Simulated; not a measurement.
**WO2: a line through a two-coordinate scan**

One line of a two-coordinate grid on WO₂ (P4_2/mnm, No. 136; 6 atoms in the cell): shift of O3 along [1 1 0] is varied, at c/a of the conventional cell at fixed volume = 0.593.

Program: an electronic-structure code. Level of theory: DFT PBE, scalar-relativistic, plane waves, PAW. These are calculated values, not measurements.

40 further runs of the same task are left out: 40 set aside as unsound or not needed.

## Step 1: The system as given

Symmetry: P4_2/mnm, No. 136, tetragonal system. The conventional cell has a = 4.998 Å, b = 4.998 Å, c = 2.700 Å, α = 90.00°, β = 90.00°, γ = 90.00°. W (site symmetry mmm) is surrounded by 6 O at 1.98 to 2.06 Å. Around O (site symmetry m2m) lie 3 W at 1.98 to 2.06 Å.

Structure file:

```cif
data_structure
_symmetry_space_group_name_H-M 'P4_2/mnm'
_symmetry_Int_Tables_number 136
_cell_length_a 4.9976
_cell_length_b 4.9976
_cell_length_c 2.6996
_cell_angle_alpha 90.000
_cell_angle_beta 90.000
_cell_angle_gamma 90.000
_cell_volume 67.43
loop_
_atom_site_label
_atom_site_type_symbol
_atom_site_symmetry_multiplicity
_atom_site_Wyckoff_symbol
_atom_site_fract_x
_atom_site_fract_y
_atom_site_fract_z
_atom_site_occupancy
W1 W 2 a 0.00000 0.00000 0.00000 1
O1 O 4 f 0.28043 0.28043 0.00000 1
```

It is the result of an earlier relaxation at this level (volume 11.24 Å³/atom; gap on the mesh: none (metal)).

## Step 2: What is varied

Atoms count from 1 in the order of the input.

The energy is mapped over a free internal coordinate and the cell.

The axes are (1) shift of O3 along [1 1 0], its symmetry partners moved as symmetry demands (measured in the relaxed cell): 9 values from −0.238 Å; (2) c/a of the conventional cell at fixed volume: 9 values from 0.470 to 0.610.

Nothing else is relaxed (all other coordinates fixed). Energies count from the relaxed crystal. Points are written as (first, second).

## Step 3: Point (−0.238 Å, 0.593)

File input.yaml:

```yaml
crystal:
  lattice:
    - [4.8448916648, 0.0, 0.0]
    - [0.0, 4.8448916648, 0.0]
    - [0.0, 0.0, 2.8725362681]
  atoms:
    - { symbol: W, position: [0.0, 0.0, 0.0] }
    - { symbol: W, position: [0.5, 0.5, 0.5] }
    - { symbol: O, position: [0.246760104, 0.246760104, 0.0] }
    - { symbol: O, position: [0.253239896, 0.746760104, 0.5] }
    - { symbol: O, position: [0.753239896, 0.753239896, 0.0] }
    - { symbol: O, position: [0.746760104, 0.253239896, 0.5] }
basis:
  ecutwfc: 520.0
kpoints:
  mp_grid: { grid: [8, 8, 14] }
hamiltonian:
  xc: pbe
  pseudopotentials: { kind: paw, paw: { folder: soft_1 } }
scf:
  occupations: { method: gaussian, width: 0.15 }
output:
  forces: true
  stress: true
  eigenvalues: true
```

Started as:

```
$ dft run input.yaml --threads 4 --pin off --max-ram 8192MiB --backend cpu --events-out ev --progress --plain --runs-dir out
```

What it wrote, shortened:

```text
Warning: RAYON_NUM_THREADS=4 ignored (pool sized by the plan → 4); use --threads N
[...]
Pseudopotentials: kind: paw
Pseudopotential: W, paw, valence charge 14, recommended cutoff 420 eV (normal), <dir>
Pseudopotential: O, paw, valence charge 6, recommended cutoff 420 eV (normal), <dir>
Functional definition: PBE
[...]
Crystal: 6 atoms, lattice volume = 67.427 Å³
Basis set: ecut = 520 eV, 1823 PW (Γ), exchange–correlation on 80×80×48 points (8 copies of the dense FFT grid, shifted against one another)
Bands: 32, of which v1, the nominal top of the filled ones, is band 26 counted from 1 (25 counted from 0)
Symmetry: 16 space group operations
Space group: P42/mnm (ITA 136), of the structure as read, at distance tolerance 4.1e-5 Å
k-points: 120 of 896
[...]
SCF iter   1: F=—  HF=-23038.907710 eV  |F-HF|=—  |Δ(HF+E_count)|=         —  Δρ=1.09e-1  dr2=5.90e0  ethr=3.10e-3  ⟨swp⟩=5.5  Hψ=15103  notcnv=0
[...]
SCF iter   8: F=-23037.438986 eV  HF=-23037.438986 eV  |F-HF|=3.06e-8  |Δ(HF+E_count)|=   1.37e-6  Δρ=8.49e-6  dr2=3.30e-8  ethr=1.92e-10  ⟨swp⟩=8.3  Hψ=17312  notcnv=0
[...]
SCF converged after 8 iterations
Free energy (F): -23037.438986 eV
[...]
E sigma→0 (E₀):  -23037.417796 eV
Entropy (-TS):   -0.042381 eV (-7.063 meV/atom)
Fermi energy:    15.159840 eV
[...]
--- Forces (eV/Å), atoms counted from 1 ---
  atom   1  W      0.00000000    -0.00000000     0.00000000
  atom   2  W      0.00000000     0.00000000     0.00000000
  atom   3  O      7.85333020     7.85333020     0.00000000
  atom   4  O     -7.85333020     7.85333020     0.00000000
  atom   5  O     -7.85333020    -7.85333020     0.00000000
  atom   6  O      7.85333020    -7.85333020     0.00000000
[...]
--- Stress (GPa, compression-positive) ---
       79.630610       0.000000       0.000000
        0.000000      79.630610       0.000000
        0.000000       0.000000     -16.579009
  P = ⅓ Tr σ = 47.5607 GPa (475.607 kbar)
--- Band table (eV; the first three rows and the last of 120) ---
[...]
```

Run time: 9.6 s. Hardware: 4 threads of Arm Neoverse N1, shared host; peak memory 0.54 GiB.

That is 903 meV/atom from the zero.

## Step 4: Grid point (−0.178 Å, 0.593)

File input.yaml:

```yaml
crystal:
  lattice:
    - [4.8448916648, 0.0, 0.0]
    - [0.0, 4.8448916648, 0.0]
    - [0.0, 0.0, 2.8725362681]
  atoms:
    - { symbol: W, position: [0.0, 0.0, 0.0] }
    - { symbol: W, position: [0.5, 0.5, 0.5] }
    - { symbol: O, position: [0.255178665, 0.255178665, 0.0] }
    - { symbol: O, position: [0.244821335, 0.755178665, 0.5] }
    - { symbol: O, position: [0.744821335, 0.744821335, 0.0] }
    - { symbol: O, position: [0.755178665, 0.244821335, 0.5] }
basis:
  ecutwfc: 520.0
kpoints:
  mp_grid: { grid: [8, 8, 14] }
hamiltonian:
  xc: pbe
  pseudopotentials: { kind: paw, paw: { folder: soft_1 } }
scf:
  occupations: { method: gaussian, width: 0.15 }
output:
  forces: true
  stress: true
  eigenvalues: true
```

Started as:

```
$ dft run input.yaml --threads 4 --pin off --max-ram 8192MiB --backend cpu --events-out ev --progress --plain --runs-dir out
```

What it wrote, shortened:

```text
[...]
SCF converged after 8 iterations
Free energy (F): -23039.591039 eV
[...]
E sigma→0 (E₀):  -23039.574669 eV
Entropy (-TS):   -0.032739 eV (-5.457 meV/atom)
Fermi energy:    14.827927 eV
[...]
--- Forces (eV/Å), atoms counted from 1 ---
  atom   1  W      0.00000000    -0.00000000     0.00000000
  atom   2  W      0.00000000     0.00000000     0.00000000
  atom   3  O      5.42861570     5.42861570     0.00000000
  atom   4  O     -5.42861570     5.42861570     0.00000000
  atom   5  O     -5.42861570    -5.42861570     0.00000000
  atom   6  O      5.42861570    -5.42861570     0.00000000
[...]
--- Stress (GPa, compression-positive) ---
       53.992363       0.000000       0.000000
        0.000000      53.992363       0.000000
        0.000000       0.000000     -21.733095
  P = ⅓ Tr σ = 28.7505 GPa (287.505 kbar)
--- Band table (eV; the first three rows and the last of 120) ---
[...]
```

Wall time 9.7 s (4 threads of Arm Neoverse N1, shared host); peak memory 0.54 GiB.

On the map this point reads 544 meV/atom.

## Step 5: Grid point (−0.059 Å, 0.593)

File input.yaml:

```yaml
crystal:
  lattice:
    - [4.8448916648, 0.0, 0.0]
    - [0.0, 4.8448916648, 0.0]
    - [0.0, 0.0, 2.8725362681]
  atoms:
    - { symbol: W, position: [0.0, 0.0, 0.0] }
    - { symbol: W, position: [0.5, 0.5, 0.5] }
    - { symbol: O, position: [0.2720157869, 0.2720157869, 0.0] }
    - { symbol: O, position: [0.2279842131, 0.7720157869, 0.5] }
    - { symbol: O, position: [0.7279842131, 0.7279842131, 0.0] }
    - { symbol: O, position: [0.7720157869, 0.2279842131, 0.5] }
basis:
  ecutwfc: 520.0
kpoints:
  mp_grid: { grid: [8, 8, 14] }
hamiltonian:
  xc: pbe
  pseudopotentials: { kind: paw, paw: { folder: soft_1 } }
scf:
  occupations: { method: gaussian, width: 0.15 }
output:
  forces: true
  stress: true
  eigenvalues: true
```

Started as:

```
$ dft run input.yaml --threads 4 --pin off --max-ram 8192MiB --backend cpu --events-out ev --progress --plain --runs-dir out
```

What it wrote, shortened:

```text
Warning: RAYON_NUM_THREADS=4 ignored (pool sized by the plan → 4); use --threads N
[...]
[... 4 set-up lines as earlier in the session ...]
[...]
Crystal: 6 atoms, lattice volume = 67.427 Å³
Basis set: ecut = 520 eV, 1823 PW (Γ), exchange–correlation on 80×80×48 points (8 copies of the dense FFT grid, shifted against one another)
Bands: 32, of which v1, the nominal top of the filled ones, is band 26 counted from 1 (25 counted from 0)
[... 2 set-up lines as earlier in the session ...]
k-points: 120 of 896
[...]
SCF iter   1: F=—  HF=-23042.797223 eV  |F-HF|=—  |Δ(HF+E_count)|=         —  Δρ=9.00e-2  dr2=4.62e0  ethr=3.10e-3  ⟨swp⟩=5.3  Hψ=16004  notcnv=0
[...]
SCF iter   8: F=-23041.940443 eV  HF=-23041.940443 eV  |F-HF|=1.72e-8  |Δ(HF+E_count)|=   8.45e-7  Δρ=6.50e-6  dr2=1.86e-8  ethr=1.92e-10  ⟨swp⟩=8.7  Hψ=16744  notcnv=0
[...]
SCF converged after 8 iterations
Free energy (F): -23041.940443 eV
[...]
E sigma→0 (E₀):  -23041.926035 eV
Entropy (-TS):   -0.028815 eV (-4.803 meV/atom)
Fermi energy:    14.380149 eV
[...]
--- Forces (eV/Å), atoms counted from 1 ---
  atom   1  W      0.00000000    -0.00000000     0.00000000
  atom   2  W      0.00000000     0.00000000     0.00000000
  atom   3  O      2.06516780     2.06516780     0.00000000
  atom   4  O     -2.06516780     2.06516780     0.00000000
  atom   5  O     -2.06516780    -2.06516780     0.00000000
  atom   6  O      2.06516780    -2.06516780     0.00000000
[...]
--- Stress (GPa, compression-positive) ---
       22.085091       0.000000       0.000000
        0.000000      22.085091       0.000000
        0.000000       0.000000     -22.664709
  P = ⅓ Tr σ = 7.1685 GPa (71.685 kbar)
--- Band table (eV; the first three rows and the last of 120) ---
[...]
```

Run time: 9.8 s. Hardware: 4 threads of Arm Neoverse N1, shared host; peak memory 0.54 GiB.

That is 152 meV/atom from the zero.

## Step 6: The run at (0.000 Å, 0.593)

File input.yaml:

```yaml
crystal:
  lattice:
    - [4.8448916648, 0.0, 0.0]
    - [0.0, 4.8448916648, 0.0]
    - [0.0, 0.0, 2.8725362681]
  atoms:
    - { symbol: W, position: [0.0, 0.0, 0.0] }
    - { symbol: W, position: [0.5, 0.5, 0.5] }
    - { symbol: O, position: [0.2804343479, 0.2804343479, 0.0] }
    - { symbol: O, position: [0.2195656521, 0.7804343479, 0.5] }
    - { symbol: O, position: [0.7195656521, 0.7195656521, 0.0] }
    - { symbol: O, position: [0.7804343479, 0.2195656521, 0.5] }
basis:
  ecutwfc: 520.0
kpoints:
  mp_grid: { grid: [8, 8, 14] }
hamiltonian:
  xc: pbe
  pseudopotentials: { kind: paw, paw: { folder: soft_1 } }
scf:
  occupations: { method: gaussian, width: 0.15 }
output:
  forces: true
  stress: true
  eigenvalues: true
```

Started as:

```
$ dft run input.yaml --threads 4 --pin off --max-ram 8192MiB --backend cpu --events-out ev --progress --plain --runs-dir out
```

What it wrote, shortened:

```text
[...]
SCF converged after 8 iterations
Free energy (F): -23042.402682 eV
[...]
E sigma→0 (E₀):  -23042.389621 eV
Entropy (-TS):   -0.026121 eV (-4.353 meV/atom)
Fermi energy:    14.354763 eV
[...]
--- Forces (eV/Å), atoms counted from 1 ---
  atom   1  W      0.00000000    -0.00000000     0.00000000
  atom   2  W      0.00000000     0.00000000     0.00000000
  atom   3  O      0.78512134     0.78512134     0.00000000
  atom   4  O     -0.78512134     0.78512134     0.00000000
  atom   5  O     -0.78512134    -0.78512134     0.00000000
  atom   6  O      0.78512134    -0.78512134     0.00000000
[...]
--- Stress (GPa, compression-positive) ---
       14.030101       0.000000       0.000000
        0.000000      14.030101       0.000000
        0.000000       0.000000     -18.581655
  P = ⅓ Tr σ = 3.1595 GPa (31.595 kbar)
--- Band table (eV; the first three rows and the last of 120) ---
[...]
```

It took 9.7 s on 4 threads of Arm Neoverse N1, shared host; peak memory 0.54 GiB.

On the map this point reads 75 meV/atom.

## Step 7: The run at (0.059 Å, 0.593)

File input.yaml:

```yaml
crystal:
  lattice:
    - [4.8448916648, 0.0, 0.0]
    - [0.0, 4.8448916648, 0.0]
    - [0.0, 0.0, 2.8725362681]
  atoms:
    - { symbol: W, position: [0.0, 0.0, 0.0] }
    - { symbol: W, position: [0.5, 0.5, 0.5] }
    - { symbol: O, position: [0.2888529089, 0.2888529089, 0.0] }
    - { symbol: O, position: [0.2111470911, 0.7888529089, 0.5] }
    - { symbol: O, position: [0.7111470911, 0.7111470911, 0.0] }
    - { symbol: O, position: [0.7888529089, 0.2111470911, 0.5] }
basis:
  ecutwfc: 520.0
kpoints:
  mp_grid: { grid: [8, 8, 14] }
hamiltonian:
  xc: pbe
  pseudopotentials: { kind: paw, paw: { folder: soft_1 } }
scf:
  occupations: { method: gaussian, width: 0.15 }
output:
  forces: true
  stress: true
  eigenvalues: true
```

Started as:

```
$ dft run input.yaml --threads 4 --pin off --max-ram 8192MiB --backend cpu --events-out ev --progress --plain --runs-dir out
```

What it wrote, shortened:

```text
Warning: RAYON_NUM_THREADS=4 ignored (pool sized by the plan → 4); use --threads N
[...]
[... 4 set-up lines as earlier in the session ...]
[...]
Crystal: 6 atoms, lattice volume = 67.427 Å³
Basis set: ecut = 520 eV, 1823 PW (Γ), exchange–correlation on 80×80×48 points (8 copies of the dense FFT grid, shifted against one another)
Bands: 32, of which v1, the nominal top of the filled ones, is band 26 counted from 1 (25 counted from 0)
[... 2 set-up lines as earlier in the session ...]
k-points: 120 of 896
[...]
SCF iter   1: F=—  HF=-23043.258498 eV  |F-HF|=—  |Δ(HF+E_count)|=         —  Δρ=8.55e-2  dr2=4.45e0  ethr=3.10e-3  ⟨swp⟩=5.3  Hψ=15979  notcnv=0
[...]
SCF iter   8: F=-23042.462254 eV  HF=-23042.462254 eV  |F-HF|=1.64e-8  |Δ(HF+E_count)|=   8.65e-7  Δρ=7.00e-6  dr2=2.34e-8  ethr=1.92e-10  ⟨swp⟩=8.4  Hψ=16721  notcnv=0
[...]
SCF converged after 8 iterations
Free energy (F): -23042.462254 eV
[...]
E sigma→0 (E₀):  -23042.449640 eV
Entropy (-TS):   -0.025228 eV (-4.205 meV/atom)
Fermi energy:    14.425687 eV
[...]
--- Forces (eV/Å), atoms counted from 1 ---
  atom   1  W     -0.00000000     0.00000000     0.00000000
  atom   2  W      0.00000000     0.00000000     0.00000000
  atom   3  O     -0.40665298    -0.40665298     0.00000000
  atom   4  O      0.40665298    -0.40665298     0.00000000
  atom   5  O      0.40665298     0.40665298     0.00000000
  atom   6  O     -0.40665298     0.40665298     0.00000000
[...]
--- Stress (GPa, compression-positive) ---
        9.981607       0.000000       0.000000
        0.000000       9.981607       0.000000
        0.000000       0.000000     -10.523489
  P = ⅓ Tr σ = 3.1466 GPa (31.466 kbar)
--- Band table (eV; the first three rows and the last of 120) ---
[...]
```

It took 9.7 s on 4 threads of Arm Neoverse N1, shared host; peak memory 0.54 GiB.

Energy on the map's scale: 65 meV/atom.

(Continued in part 2 of 2.)
